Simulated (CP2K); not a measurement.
A run of CP2K 2026.2 is set up as follows.

Contents of sn2ir_scf.inp:

```
&GLOBAL
  PROJECT sn2ir_scf
  RUN_TYPE ENERGY_FORCE
  PRINT_LEVEL LOW
&END GLOBAL
&FORCE_EVAL
  METHOD QS
  STRESS_TENSOR ANALYTICAL
  &DFT
    BASIS_SET_FILE_NAME BASIS_MOLOPT_UCL
    POTENTIAL_FILE_NAME GTH_POTENTIALS
    &MGRID
      CUTOFF 450
      REL_CUTOFF 60
      NGRIDS 4
    &END MGRID
    &QS
      METHOD GPW
      EPS_DEFAULT 1.0E-10
    &END QS
    &KPOINTS
      SCHEME MONKHORST-PACK 7 7 7
      GAMMA_CENTERED T
      SYMMETRY T
      SYMMETRY_BACKEND SPGLIB
    &END KPOINTS
    &SCF
      SCF_GUESS ATOMIC
      EPS_SCF 1.0E-6
      MAX_SCF 100
      ADDED_MOS 15
      CHOLESKY OFF
      EPS_EIGVAL 1.0E-7
      &DIAGONALIZATION ON
        ALGORITHM STANDARD
      &END DIAGONALIZATION
      &MIXING ON
        METHOD BROYDEN_MIXING
        ALPHA 0.4
        BETA 1.5
        NBUFFER 8
      &END MIXING
      &SMEAR ON
        METHOD FERMI_DIRAC
        ELECTRONIC_TEMPERATURE 580.23
      &END SMEAR
    &END SCF
    &XC
      &XC_FUNCTIONAL
        &GGA_X_PBE
        &END GGA_X_PBE
        &GGA_C_PBE
        &END GGA_C_PBE
      &END XC_FUNCTIONAL
    &END XC
    &PRINT
      &KPOINTS ON
      &END KPOINTS
      &MULLIKEN ON
      &END MULLIKEN
      &MO ON
        ENERGIES T
        OCCUPATION_NUMBERS T
        &EACH
          QS_SCF 0
        &END EACH
        ADD_LAST NUMERIC
      &END MO
    &END PRINT
  &END DFT
  &SUBSYS
    &CELL
      A 4.4816427792 0.0000000000 0.0000000000
      B 2.2408213896 3.8812164974 0.0000000000
      C 2.2408213896 1.2937388325 3.6592460061
      PERIODIC XYZ
    &END CELL
    &COORD
      SCALED
      Ir  0.0000000000 0.0000000000 0.0000000000
      Sn  0.7500000000 0.7500000000 0.7500000000
      Sn  0.2500000000 0.2500000000 0.2500000000
    &END COORD
    &KIND Ir
      BASIS_SET TZVP-MOLOPT-SR-GTH-q17
      POTENTIAL GTH-PBE-q17
    &END KIND
    &KIND Sn
      BASIS_SET TZVP-MOLOPT-SR-GTH-q4
      POTENTIAL GTH-PBE-q4
    &END KIND
    &PRINT
      &ATOMIC_COORDINATES ON
      &END ATOMIC_COORDINATES
      &CELL ON
      &END CELL
    &END PRINT
  &END SUBSYS
  &PRINT
    &FORCES ON
    &END FORCES
    &STRESS_TENSOR ON
    &END STRESS_TENSOR
  &END PRINT
&END FORCE_EVAL
```

Potentials or basis: GTH_POTENTIALS Ir GTH-PBE-q17, Sn GTH-PBE-q4; TZVP-MOLOPT-SR-GTH basis.

Command:

```sh
$ OMP_NUM_THREADS=1 cp2k.psmp -i sn2ir_scf.inp -o sn2ir_scf.out
```

Question: What does it give for the pressure?

Answer: 7.4 GPa.

Question: Predict the Mulliken charges.

Answer: Ir -1.23; Sn +0.61 e.

Caveat: the basis of atomic orbitals isn't converged, which shifts pressures, moduli and gaps. The run has no spin-orbit coupling, so splittings on Ir are missing.

Time and hardware: the PBE single point behind this (3 atoms in its input) took 64 s on one thread of Arm Neoverse V2. The host was shared with other jobs.
